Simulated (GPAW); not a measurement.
Wanted: an ASE script for a GPAW 26.7.0 run.

- Task: relaxation of cell and atoms
- Functional: mBEEF
- Potentials or basis: GPAW PAW data sets (gpaw-data 1.2.1)
- Cutoff: 600 eV
- Basis: pw
- k mesh: 7 × 7 × 4
- Occupations: fermi-dirac, width 0.05 eV
- Spin: no spin polarisation
- Target pressure: 5 GPa
- Maxiter: 150
- Optimizer: BFGS
- Fmax: 0.02 eV/Å
- Max steps: 40
- Target pressure: 5 GPa
- Convergence: density=1e-06 energy=1e-06 eigenstates=1e-10

TaS2:

```xyz
3
Lattice="3.3500 0.0000 0.0000 -1.6750 2.9012 0.0000 0.0000 0.0000 5.8600" Properties=species:S:1:pos:R:3 pbc="T T T"
Ta    0.0000    0.0000    0.0000
S     1.6750    0.9671    4.3950
S     0.0000    1.9341    1.4650
```

These files were run (other wordings do the same):

run.py

```python
from ase import Atoms
from ase.filters import FrechetCellFilter
from ase.io import write
from ase.optimize import BFGS
from ase.units import GPa
from gpaw import GPAW, PW

atoms = Atoms(['Ta', 'S', 'S'],
              cell=[[3.35, 0.0, 0.0],
                    [-1.675, 2.9011851027, 0.0],
                    [0.0, 0.0, 5.86]],
              scaled_positions=[[0.0, 0.0, 0.0],
                                [0.6666666667, 0.3333333333, 0.75],
                                [0.3333333333, 0.6666666667, 0.25]],
              pbc=True)

calc = GPAW(mode=PW(600),
            xc='mBEEF',
            kpts={'size': (7, 7, 4), 'gamma': True},
            occupations={'name': 'fermi-dirac', 'width': 0.05},
            nbands=25,
            convergence={'density': 1e-06, 'energy': 1e-06, 'eigenstates': 1e-10},
            maxiter=150,
            txt='gpaw.txt')
atoms.calc = calc
opt = BFGS(FrechetCellFilter(atoms, scalar_pressure=5 * GPa), trajectory='relax.traj', logfile='-')
done = opt.run(fmax=0.02, steps=40)
calc.write('gs.gpw')
write('result.traj', atoms)
print('Converged:', done)
print('Cell:', atoms.cell.cellpar().round(4))
print('Volume:', round(atoms.get_volume(), 4))
print(atoms.get_scaled_positions().round(5))
```

Potentials or basis: GPAW PAW data sets (gpaw-data 1.2.1), pw.

Launch:

```sh
$ OMP_NUM_THREADS=1 python run.py
```

Results of the run:

```json
{"Relaxed volume": "18.54 Å³/atom", "Relaxed cell": "a = 3.315 Å, b = 3.315 Å, c = 5.843 Å, α = 90.00°, β = 90.00°, γ = 120.00°", "Space group after relaxing (to 0.05 Å)": "P-3m1 (No. 164)", "Energy change on relaxing (the enthalpy is what falls)": "+3.6 meV/atom", "Ionic steps": "12", "Pressure after relaxing": "5.0 GPa", "Largest force after relaxing": "0.006 eV/Å", "Band gap on the k mesh": "none (metal or under the smearing width)"}
```

Caveat: the real-space grid changes only in steps as the cell moves; the PAW data sets were made with another functional, which shifts forces and pressure a little.

Run time: 9.1 min on 1 thread of Intel(R) Xeon(R) 6975P-C (Granite Rapids), with other jobs on the host, peak memory 1.6 GiB.
